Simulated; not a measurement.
The elements of this relaxed crystal are hidden behind letters.

```
lattice vectors (Å)
   0.0000    2.2742    2.2742
   2.2742    0.0000    2.2742
   2.2742    2.2742    0.0000
fractional positions
X 0.0000 0.0000 0.0000
Z 0.2500 0.2500 0.2500
```

Level of theory: DFT PBE, scalar-relativistic, plane waves, PAW. Settings of the last relaxation (2-atom cell): 420 eV, 10×10×10 k points, Gaussian smearing of 0.02 eV, no spin polarisation.

- Space group: F-43m (No. 216)
- Conventional cell: a = 4.548 Å
- Volume per atom: 11.76 Å³
- Density: 5.91 g/cm³
- Energy over the elements: −0.437 eV/atom
- Gap on the 10×10×10 mesh of the 2-atom cell: 1.54 eV

Energies are uncorrected and count from the elements' standard states at the same level.

**Question.** X is a p-block element of period 4 and Z is a p-block element of period 2. Which elements are they?

**Answer.** X = Ga, Z = N, so the formula is GaN, here in the zinc blende type. Density times volume gives a mean mass of 5.91 × 11.76/1.6605 = 41.9 u per atom, and this set has 41.9 u. Around Ga lie 4 N at 1.97 Å; N is surrounded by 4 Ga at 1.97 Å. Other sets within the hints have nearly the same mass, so mass alone doesn't settle it; this one was computed.

Kohn–Sham gaps at this level usually fall short of measured ones. A later test with randomly moved atoms came back to the same energy, though modes that don't fit the test's cell weren't probed.

Wall time of the runs with 2 atoms in the input, where recorded: PBE single point, 1.1 s; PBE cell relaxation (2 runs), 4.5 to 12 s each. They ran on one thread of Intel Xeon Platinum 8259CL (Skylake/Cascade Lake). Launch command: `dft run input.yaml --threads 1 --pin off --max-ram 2560MiB --backend cpu --events-out ev --progress --plain --runs-dir out`. This isn't a like-for-like benchmark. The hosts were shared with other jobs. The program was a development build.
